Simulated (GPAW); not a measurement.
The system is ScF3.

```
CELL_PARAMETERS angstrom
4.01245 0.00000 0.00000
0.00000 4.01245 0.00000
0.00000 0.00000 4.01245
ATOMIC_POSITIONS crystal
Sc 0.00000 0.00000 0.00000
F 0.00000 0.00000 0.50000
F 0.00000 0.50000 0.00000
F 0.50000 0.00000 0.00000
```

Base run:

```yaml
Program: GPAW 26.7.0
Functional: SCAN
Potentials_or_basis: GPAW PAW data sets (gpaw-data 1.2.1)
Cutoff: 800 eV
Basis: pw
k_mesh: 6 × 6 × 6
Occupations: fermi-dirac, width 0.05 eV
Spin: no spin polarisation
```

Its results: band gap on the k mesh 7.12 eV, indirect (least direct gap 7.64 eV); pressure -0.8 GPa.

Problem. The run is repeated on the same cell with these changes: functional from SCAN to LDA; potentials or basis from GPAW PAW data sets (gpaw-data 1.2.1) to the program's PAW data sets (release 1.2.1) made for this functional. What comes out?

Solution. Band gap on the k mesh 6.20 eV, indirect (least direct gap 6.74 eV); pressure -4.8 GPa.

Caveats: the PAW data sets were made with another functional, which shifts forces and pressure a little (some runs).

Not every run made on this cell is shown here.

Wall times with 4 atoms in the input: LDA band structure, 2.5 min on one thread of Intel Xeon at 2.7 GHz; SCAN band structure, 6.7 min on one thread of Arm Neoverse V2. This isn't a like-for-like benchmark. The hosts were shared, so the times are rough.
